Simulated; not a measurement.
# Be2Co (P1) in the unnamed code: convergence with smearing width

Aim: find how far smearing width must go before the results for Be2Co settle, at PBE. This setting moves, with any that are tied to it; all else stays.

Program: the unnamed code. These are calculated values, not measurements. Logs are shortened: lines on timing, memory, paths and dates and some standing lists are left out, and cuts for length are marked.

**1. The cell of the first run**

The typed cell holds 3 atoms: a = 5.667 Å, b = 5.498 Å, c = 2.340 Å, α = 82.00°, β = 73.87°, γ = 24.13°.

The cell comes from a database or a generator and needn't be the stable form of this composition.

The cell isn't the ideal one: atoms moved at random, drawn with an rms of 0.05 Å.

**2. With smearing width 0.3 eV**

Input file input.yaml:

```yaml
crystal:
  lattice:
    - [0.0, 1.919492, 5.332543]
    - [1.338494, 0.0, 5.332543]
    - [1.338494, 1.919492, 0.0]
  atoms:
    - { symbol: Co, position: [-0.005711, 0.006146, 0.008426], spin: 2.0 }
    - { symbol: Be, position: [0.651183, 0.684689, 0.339611] }
    - { symbol: Be, position: [0.345916, 0.318873, 0.66739] }
hamiltonian:
  xc: pbe
  pseudopotentials: { kind: paw, source: jth }
magnetization:
  spin_polarized: true
kpoints:
  mp_grid: { grid: [9, 9, 9] }
scf:
  occupations: { method: gaussian, width: 0.3 }
output:
  forces: true
  stress: true
  eigenvalues: true
```

Potentials or basis: JTH PAW.

The run is started by

```bash
$ dft run input.yaml --threads 2 --pin off --max-ram 5632MiB --backend cpu --events-out ev --progress --plain --runs-dir out
```

The log of the run:

```text
Warning: the checks of this Co dataset prove no rule for summing its radial tables, as where they were carried onto another mesh than they were made on, and Gregory's rule is taken, under which a leading mesh point left out moves its sums only by what lay on the interval it spanned. That does not make them correct, and they differ from Quantum ESPRESSO's on this file; a re-export a fraction of a mesh step off can move them. hamiltonian.pseudopotentials.radial_quadrature: simpson_from_first_knot sums it by `pw.x`'s rule; on a PAW file no value gives `pw.x`'s numbers. What more to know: hamiltonian.pseudopotentials.radial_quadrature, in the input reference
Warning: the checks of this Be dataset prove no rule for summing its radial tables, as where they were carried onto another mesh than they were made on, and Gregory's rule is taken, under which a leading mesh point left out moves its sums only by what lay on the interval it spanned. That does not make them correct, and they differ from Quantum ESPRESSO's on this file; a re-export a fraction of a mesh step off can move them. hamiltonian.pseudopotentials.radial_quadrature: simpson_from_first_knot sums it by `pw.x`'s rule; on a PAW file no value gives `pw.x`'s numbers. What more to know: hamiltonian.pseudopotentials.radial_quadrature, in the input reference
Warning: RAYON_NUM_THREADS=2 ignored (pool sized by the plan → 2); use --threads N
basis.fft_grid_basis auto: the FFT boxes are laid along the combinations [[1, -1, 0], [0, 1, 0], [0, 0, 1]] of the cell's own vectors, 2.340, 5.498 and 2.340 Å long. The dense box has 36×80×36 points. Along the cell's own vectors, as sized, it would have 90×80×36, 2.50 times as many. basis.fft_grid_basis: typed keeps the cell's own vectors: state it where this run's energies or levels are differenced outside the engine with another run's, or held beside a run that keeps those vectors.
Engine: dft, aarch64-unknown-linux-gnu
Pseudopotentials: kind: paw
Pseudopotential: Co, paw, valence charge 17, recommended cutoff 1320 eV (normal), Co.paw
Pseudopotential: Be, paw, valence charge 4, recommended cutoff 1080 eV (normal), Be.paw
Functional definition: PBE
  parameter kappa = 0.804
  parameter beta = 0.06672455060314922
  exchange = pbe_x(kappa = kappa, mu = beta*pi^2/3)
  correlation = pbe_c(beta = beta)
Crystal: 3 atoms, lattice volume = 27.401 Å³
Basis set: ecut = 1320 eV, 2959 PW (Γ), FFT grids on a1−a2, a2, a3, exchange–correlation on 72×160×72 points (8 copies of the dense FFT grid, shifted against one another)
Bands: 18, of which v1, the nominal top of the filled ones, is band 13 counted from 1 (12 counted from 0)
Symmetry: 1 space group operations
Space group: P1 (ITA 1), of the structure as read, at distance tolerance 3.0e-5 Å
Magnetic group: BNS 1.1 (UNI 1), of the structure as read, at distance tolerance 3.0e-5 Å
k-points: 365 of 729 (time reversal used)
Non-local potential: Co, projectors of the file, l = 0: 2, l = 1: 2, l = 2: 2
Non-local potential: Be, projectors of the file, l = 0: 2, l = 1: 2
PAW form: soft (Blöchl's): semilocal exchange-correlation on the pseudo side does not see the compensation charge
PAW one-centre angular grid: Co, 590 points (default); XC on 64 Gauss nodes
PAW one-centre angular grid: Be, 110 points (default); XC on 64 Gauss nodes
Initial density: superposition of atomic densities (chi_scale 0.1, normalization cell)
Starting moments: Σ|m| = 2 μB on 1 of 3 sites
Initial wavefunctions: pseudopotential atomic-orbital guess
Functional: x = pbe(κ = 0.804, μ = 0.2195149727645171), c = pbe(β = 0.06672455060314922)
SCF iter   1: F=—  HF=-5930.071827 eV  |F-HF|=—  |Δ(HF+E_count)|=         —  Δρ=1.12e-1 (↑1.12e-1 ↓6.47e-2)  dr2=7.72e0  dr2_m=2.41e-1  M=1.317 μB ∫|m|=1.410 μB  β_m=0.30  ethr=3.10e-3  ⟨swp⟩=6.5  Hψ=72651  notcnv=0
Mixer restart at iter 1: flushing history
preconditioner: auto → none  [metal: Δε(μ)=0.005 eV  Ē_g=8.851 eV  σ=0.300 eV  W_gap=0.01  n_scr=4 (ndim 8)  ℏωp=25.6 eV  f_vac=0.000  D(μ)=1.94/eV (n_scr^D=28)  sad-step TF]
SCF iter   2: F=—  HF=-5929.581145 eV  |F-HF|=—  |Δ(HF+E_count)|=   4.91e-1  Δρ=3.80e-2 (↑3.80e-2 ↓2.06e-2)  dr2=6.85e-1  dr2_m=9.52e-2  M=1.307 μB ∫|m|=1.404 μB  β_m=0.34  ethr=3.10e-3  ⟨swp⟩=2.2  Hψ=30637  notcnv=0  defer=207
SCF iter   3: F=—  HF=-5929.506023 eV  |F-HF|=—  |Δ(HF+E_count)|=   7.51e-2  Δρ=2.01e-2 (↑1.98e-2 ↓2.01e-2)  dr2=5.67e-2  dr2_m=7.59e-2  M=1.206 μB ∫|m|=1.313 μB  β_m=0.63  ethr=2.74e-3  ⟨swp⟩=2.0  Hψ=21419  notcnv=0  defer=230
SCF iter   4: F=—  HF=-5929.491410 eV  |F-HF|=—  |Δ(HF+E_count)|=   1.46e-2  Δρ=8.78e-3 (↑7.71e-3 ↓8.78e-3)  dr2=2.05e-1  dr2_m=1.05e-3  M=1.200 μB ∫|m|=1.333 μB  β_m=0.53  ethr=2.27e-4  ⟨swp⟩=2.0  Hψ=25115  notcnv=0  defer=245
SCF iter   5: F=—  HF=-5929.464279 eV  |F-HF|=—  |Δ(HF+E_count)|=   2.71e-2  Δρ=8.86e-3 (↑4.39e-3 ↓8.86e-3)  dr2=1.76e-2  dr2_m=1.06e-2  M=1.073 μB ∫|m|=1.210 μB  β_m=0.70  ethr=2.27e-4  ⟨swp⟩=1.4  Hψ=19501  notcnv=0  defer=218
SCF iter   6: F=—  HF=-5929.466740 eV  |F-HF|=—  |Δ(HF+E_count)|=   2.46e-3  Δρ=2.66e-3 (↑2.38e-3 ↓2.66e-3)  dr2=1.27e-3  dr2_m=1.53e-3  M=1.055 μB ∫|m|=1.193 μB  β_m=0.78  ethr=7.05e-5  ⟨swp⟩=1.6  Hψ=15345  notcnv=0  defer=211
SCF iter   7: F=—  HF=-5929.466520 eV  |F-HF|=—  |Δ(HF+E_count)|=   2.21e-4  Δρ=5.63e-4 (↑5.63e-4 ↓3.62e-4)  dr2=4.10e-5  dr2_m=4.85e-5  M=1.048 μB ∫|m|=1.185 μB  β_m=0.89  ethr=5.10e-6  ⟨swp⟩=1.9  Hψ=16637  notcnv=0  defer=210
SCF iter   8: F=—  HF=-5929.466555 eV  |F-HF|=—  |Δ(HF+E_count)|=   3.51e-5  Δρ=2.22e-4 (↑2.22e-4 ↓1.85e-4)  dr2=1.87e-4  dr2_m=3.09e-6  M=1.046 μB ∫|m|=1.181 μB  β_m=0.89  ethr=1.64e-7  ⟨swp⟩=2.3  Hψ=19699  notcnv=0  defer=210
SCF iter   9: F=—  HF=-5929.466514 eV  |F-HF|=—  |Δ(HF+E_count)|=   4.09e-5  Δρ=7.70e-5 (↑7.70e-5 ↓6.44e-5)  dr2=4.11e-6  dr2_m=9.19e-7  M=1.045 μB ∫|m|=1.181 μB  β_m=0.80  ethr=1.64e-7  ⟨swp⟩=2.0  Hψ=17409  notcnv=0  defer=210
SCF iter  10: F=—  HF=-5929.466513 eV  |F-HF|=—  |Δ(HF+E_count)|=   7.18e-7  Δρ=2.57e-5 (↑2.57e-5 ↓1.26e-5)  dr2=1.05e-7  dr2_m=7.30e-8  M=1.045 μB ∫|m|=1.180 μB  β_m=0.90  ethr=1.64e-8  ⟨swp⟩=2.1  Hψ=16507  notcnv=0  defer=210
SCF iter  11: F=—  HF=-5929.466513 eV  |F-HF|=—  |Δ(HF+E_count)|=   5.58e-9  Δρ=5.43e-6 (↑1.66e-6 ↓5.43e-6)  dr2=7.38e-9  dr2_m=1.60e-9  M=1.045 μB ∫|m|=1.180 μB  β_m=0.90  ethr=4.21e-10  ⟨swp⟩=2.1  Hψ=19391  notcnv=0  defer=210
SCF iter  12: F=-5929.466513 eV  HF=-5929.466513 eV  |F-HF|=1.12e-8  |Δ(HF+E_count)|=  4.60e-10  Δρ=4.20e-6 (↑1.71e-6 ↓4.20e-6)  dr2=1.08e-8  dr2_m=4.81e-10  M=1.045 μB ∫|m|=1.180 μB  ethr=2.95e-11  ⟨swp⟩=4.7  Hψ=52843  notcnv=0
SCF 1 converged in 12 iterations: F = -5929.466513 eV  dr2 = 1.08e-8
SCF converged after 12 iterations
Magnetization: 1.0447 μB (13.0223 up, 11.9777 down)
Absolute magnetization: 1.1800 μB (∫|ρ↑−ρ↓|, with the PAW one-centre terms)
Spin contamination: 0.0297 ħ² per cell (⟨S²⟩ above its minimum at these occupations)
Per-site moments (μB) at R_I (Å): [(1.0738206175953564, 0.9126912437603965), (-0.00819908038161456, 0.8977087827848078), (-0.008156167482520432, 0.8977087827848078)]
Free energy (F): -5929.466513 eV
Harris-Foulkes:  -5929.466513 eV  (|F-HF|=1.12e-8)
Internal energy: -5929.367689 eV  (E = F + TS)
E sigma→0 (E₀):  -5929.417101 eV
Entropy (-TS):   -0.098824 eV (-32.941 meV/atom)
Fermi energy:    12.993823 eV
--- Per-component energies (eV) ---
  E_band       = -656.021148
  E_kinetic    = 429.516000
  E_local      = -4780.596272  (includes V_loc(G=0)·N_el)
  E_nonlocal   = 508.921683
  E_hartree    = 1664.881632
  E_xc         = -132.506898
  E_vxc        = -172.365165  (∫ρ·V_xc dr)
  E_paw        = -1322.620593  (= ΣΔE_a)
  E_vpaw       = 28.730437  (= ΣTr[D̂ρ^β])
  E_aug_tail   = 0.000568  (compensation charges beyond the density's cutoff)
  E_ewald      = -2296.963809
  E_smearing   = -0.098824  (= −TS)
  E_closure    = -0.000000  (closes the sum)
  Σ components = -5929.466513   (vs F -5929.466513, Δ=0.00e0)
--- Forces (eV/Å), atoms counted from 1 ---
  atom   1  Co    -0.06037874    -0.00038628     0.00008832
  atom   2  Be    -0.17882462    -0.00518406    -0.31056101
  atom   3  Be     0.23920398     0.00557035     0.31047116
  max |Σ_I F_I| component: 1.52e-6 eV/Å
--- Stress (GPa, compression-positive) ---
        0.018018       0.021495      -0.175716
        0.021494      -4.284449      -0.005012
       -0.175716      -0.005010       0.617451
  P = ⅓ Tr σ = -1.2163 GPa (-12.163 kbar)
--- Band table (eV; the first three rows and the last of 730) ---
  k-point 0 ↑: bands = ["-87.0219", "-87.0112", "-82.7247", "-45.9265", "-45.8823", "-45.7871", "2.8338", "6.5790", "7.6509", "9.8229", "10.3068", "11.5077", "11.9120", "12.0498", "22.3646", "23.9791", "25.1394", "27.7235"]
  k-point 1 ↑: bands = ["-87.0210", "-87.0109", "-82.7194", "-45.9559", "-45.8945", "-45.7823", "3.1709", "6.7989", "7.9105", "9.8569", "10.4695", "11.5062", "11.9029", "12.0068", "21.9896", "23.8930", "24.5498", "26.2888"]
  k-point 2 ↑: bands = ["-87.0185", "-87.0103", "-82.7057", "-46.0508", "-45.9043", "-45.7701", "4.1488", "7.3620", "8.5902", "9.8811", "10.7876", "11.6433", "11.9292", "12.0871", "19.6444", "22.5364", "23.0557", "25.4486"]
  k-point 364 ↓: bands = ["-87.0182", "-87.0133", "-81.3720", "-44.8990", "-44.6081", "-44.6019", "7.2955", "8.8271", "10.0557", "10.4040", "11.0655", "12.8604", "13.8403", "13.9383", "17.1301", "18.6037", "21.3153", "22.9907"]
```

Wall time 2.1 min (2 threads of Arm Neoverse V1, shared host); peak memory 1.9 GiB.

Results:

- Free energy: -5929.4665 eV
- Pressure: -1.2 GPa
- Largest force: 0.392 eV/Å
- Band gap on the k mesh: none (metal or under the smearing width)
- Net moment: 1.04 μB per cell
- Absolute moment: 1.18 μB per cell
- Site moments: Co +1.07; Be -0.01 μB

**3. With smearing width 0.2 eV**

input.yaml, as its differences from that of step 2:

```diff
@@ -17,3 +17,3 @@
 scf:
-  occupations: { method: gaussian, width: 0.3 }
+  occupations: { method: gaussian, width: 0.2 }
 output:
```

Potentials or basis: JTH PAW.

The run is started by

```bash
$ dft run input.yaml --threads 2 --pin off --max-ram 5632MiB --backend cpu --events-out ev --progress --plain --runs-dir out
```

It took 2.1 min on 2 threads of Arm Neoverse V1, shared host; peak memory 1.9 GiB.

What came out:

| Item | Value |
| --- | --- |
| Free energy | -5929.4382 eV |
| Pressure | -1.2 GPa |
| Largest force | 0.384 eV/Å |
| Band gap on the k mesh | none (metal or under the smearing width) |
| Net moment | 1.09 μB per cell |
| Absolute moment | 1.22 μB per cell |
| Site moments | Co +1.11; Be -0.01 μB |

**4. With smearing width 0.15 eV**

input.yaml, as its differences from that of step 3:

```diff
@@ -17,3 +17,3 @@
 scf:
-  occupations: { method: gaussian, width: 0.2 }
+  occupations: { method: gaussian, width: 0.15 }
 output:
```

The run is started by

```bash
$ dft run input.yaml --threads 2 --pin off --max-ram 5632MiB --backend cpu --events-out ev --progress --plain --runs-dir out
```

Wall time 2.2 min (2 threads of Arm Neoverse V1, shared host); peak memory 1.9 GiB.

Results:

| Item | Value |
| --- | --- |
| Free energy | -5929.4279 eV |
| Pressure | -1.1 GPa |
| Largest force | 0.374 eV/Å |
| Band gap on the k mesh | none (metal or under the smearing width) |
| Net moment | 1.13 μB per cell |
| Absolute moment | 1.27 μB per cell |
| Site moments | Co +1.15; Be -0.01 μB |

**5. With smearing width 0.1 eV**

input.yaml, as its differences from that of step 4:

```diff
@@ -17,3 +17,3 @@
 scf:
-  occupations: { method: gaussian, width: 0.15 }
+  occupations: { method: gaussian, width: 0.1 }
 output:
```

The run is started by

```bash
$ dft run input.yaml --threads 2 --pin off --max-ram 5632MiB --backend cpu --events-out ev --progress --plain --runs-dir out
```

Wall time 2.3 min (2 threads of Arm Neoverse V1, shared host); peak memory 1.9 GiB.

What came out:

```
Free energy            : -5929.4206 eV
Pressure               : -0.9 GPa
Largest force          : 0.362 eV/Å
Band gap on the k mesh : none (metal or under the smearing width)
Net moment             : 1.18 μB per cell
Absolute moment        : 1.32 μB per cell
Site moments           : Co +1.20; Be -0.01 μB
```

**6. With smearing width 0.05 eV**

input.yaml, as its differences from that of step 5:

```diff
@@ -17,3 +17,3 @@
 scf:
-  occupations: { method: gaussian, width: 0.1 }
+  occupations: { method: gaussian, width: 0.05 }
 output:
```

Potentials or basis: JTH PAW.

The run is started by

```bash
$ dft run input.yaml --threads 2 --pin off --max-ram 5632MiB --backend cpu --events-out ev --progress --plain --runs-dir out
```

Run time: 2.2 min. Hardware: 2 threads of Arm Neoverse V1, shared host; peak memory 1.9 GiB.

Results (log left out):

```yaml
Free_energy: -5929.4166 eV
Pressure: -0.8 GPa
Largest_force: 0.354 eV/Å
Band_gap_on_the_k_mesh: none (metal or under the smearing width)
Net_moment: 1.20 μB per cell
Absolute_moment: 1.34 μB per cell
Site_moments: Co +1.22; Be -0.01 μB
```

**7. With smearing width 0.025 eV**

input.yaml, as its differences from that of step 6:

```diff
@@ -17,3 +17,3 @@
 scf:
-  occupations: { method: gaussian, width: 0.05 }
+  occupations: { method: gaussian, width: 0.025 }
 output:
```

The run is started by

```bash
$ dft run input.yaml --threads 2 --pin off --max-ram 5632MiB --backend cpu --events-out ev --progress --plain --runs-dir out
```

It took 2.3 min on 2 threads of Arm Neoverse V1, shared host; peak memory 1.9 GiB.

The run converged. Its results:

- Free energy: -5929.4158 eV
- Pressure: -0.8 GPa
- Largest force: 0.350 eV/Å
- Band gap on the k mesh: none (metal or under the smearing width)
- Net moment: 1.21 μB per cell
- Absolute moment: 1.35 μB per cell
- Site moments: Co +1.23; Be -0.01 μB

**8. With smearing width 0.01 eV**

input.yaml, as its differences from that of step 7:

```diff
@@ -17,3 +17,3 @@
 scf:
-  occupations: { method: gaussian, width: 0.025 }
+  occupations: { method: gaussian, width: 0.01 }
 output:
```

The run is started by

```bash
$ dft run input.yaml --threads 2 --pin off --max-ram 5632MiB --backend cpu --events-out ev --progress --plain --runs-dir out
```

Run time: 2.2 min. Hardware: 2 threads of Arm Neoverse V1, shared host; peak memory 1.9 GiB.

The run converged. Its results:

- Free energy: -5929.4156 eV
- Pressure: -0.8 GPa
- Largest force: 0.346 eV/Å
- Band gap on the k mesh: none (metal or under the smearing width)
- Net moment: 1.22 μB per cell
- Absolute moment: 1.36 μB per cell
- Site moments: Co +1.24; Be -0.01 μB

**9. With smearing width 0.005 eV**

input.yaml, as its differences from that of step 8:

```diff
@@ -17,3 +17,3 @@
 scf:
-  occupations: { method: gaussian, width: 0.01 }
+  occupations: { method: gaussian, width: 0.005 }
 output:
```

Potentials or basis: JTH PAW.

The run is started by

```bash
$ dft run input.yaml --threads 2 --pin off --max-ram 5632MiB --backend cpu --events-out ev --progress --plain --runs-dir out
```

It took 2.4 min on 2 threads of Arm Neoverse V1, shared host; peak memory 1.9 GiB.

It converged, with:

- Free energy: -5929.4156 eV
- Pressure: -0.8 GPa
- Largest force: 0.346 eV/Å
- Band gap on the k mesh: none (metal or under the smearing width)
- Net moment: 1.22 μB per cell
- Absolute moment: 1.36 μB per cell
- Site moments: Co +1.24; Be -0.01 μB

**10. Result**

| smearing width | energy less the tightest run, at zero smearing (meV/atom) | pressure (GPa) | largest force (eV/Å) | absolute moment (μB) | SCF cycles | CPU time (s) | peak memory (GiB) |
| --- | --- | --- | --- | --- | --- | --- | --- |
| 0.3 eV | -0.51 | -1.22 | 0.392 | 1.18 | 12 | 240 | 1.9 |
| 0.2 eV | 0.26 | -1.20 | 0.384 | 1.22 | 12 | 250 | 1.9 |
| 0.15 eV | 0.35 | -1.08 | 0.374 | 1.27 | 12 | 250 | 1.9 |
| 0.1 eV | 0.20 | -0.89 | 0.362 | 1.32 | 13 | 260 | 1.9 |
| 0.05 eV | 0.04 | -0.82 | 0.354 | 1.34 | 12 | 260 | 1.9 |
| 0.025 eV | 0.01 | -0.79 | 0.350 | 1.35 | 13 | 270 | 1.9 |
| 0.01 eV | 0.00 | -0.76 | 0.346 | 1.36 | 12 | 260 | 1.9 |
| 0.005 eV | 0.00 | -0.76 | 0.346 | 1.36 | 13 | 280 | 1.9 |

Against the tightest run, the energy stays within 1 meV/atom from 0.3 eV on; the pressure stays within 0.1 GPa from 0.05 eV on; the largest force stays within 0.005 eV/Å from 0.025 eV on; the absolute moment stays within 0.02 μB from 0.05 eV on. Narrower smearing needs a denser k mesh, so at a fixed mesh the narrowest width isn't the most accurate. The tightest run that finished is the yardstick and may itself not be fully converged.
